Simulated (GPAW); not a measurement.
SnS2 (Berndtite-2T):

```
Sn S
1.0
     3.63900    0.00000    0.00000
    -1.81950    3.15147    0.00000
     0.00000    0.00000    5.86800
Sn S
1 2
Cartesian
  0.0000 0.0000 0.0000
  1.8195 1.0505 4.4010
  0.0000 2.1010 1.4670
```

```yaml
Program: GPAW 26.7.0
Task: relaxation of cell and atoms
Functional: PBE
Dispersion: D3
Potentials_or_basis: GPAW PAW data sets (gpaw-data 1.2.1)
Cutoff: 600 eV
Basis: pw
k_mesh: 6 × 6 × 3
Occupations: fermi-dirac, width 0.05 eV
Spin: no spin polarisation
```

At the start: pressure 2.6 GPa; volume 22.43 Å³/atom.

Where does the relaxation end?

Over 6 steps the energy falls by 5.8 meV/atom and the volume is 23.18 Å³/atom (+3.3 %); space group P-3m1 (No. 164, to 0.05 Å).

Step by step:
| step | energy change (eV) | largest force (eV/Å) | pressure (GPa) | volume (Å³) |
| --- | --- | --- | --- | --- |
| 1 | 0.0000 | 0.2165 | 2.56 | 67.30 |
| 2 | -0.0061 | 0.1307 | 1.97 | 67.64 |
| 3 | -0.0146 | 0.0965 | 0.33 | 68.71 |
| 4 | -0.0151 | 0.1024 | 0.21 | 68.85 |
| 5 | -0.0169 | 0.0768 | -0.12 | 69.41 |
| 6 | -0.0174 | 0.0370 | -0.08 | 69.54 |

Final structure:
```
CELL_PARAMETERS angstrom
3.68612 0.00000 0.00000
-1.84306 3.19227 0.00000
0.00000 0.00000 5.90943
ATOMIC_POSITIONS crystal
Sn 0.00000 0.00000 0.00000
S 0.66667 0.33333 0.75035
S 0.33333 0.66667 0.24965
```

Caveat: the real-space grid changes only in steps as the cell moves.

Time and hardware: the PBE+D3 cell relaxation behind this (3 atoms in its input) took 72 s of wall time on one thread of Intel Xeon Platinum 8488C (Sapphire Rapids). The host was shared with other jobs.
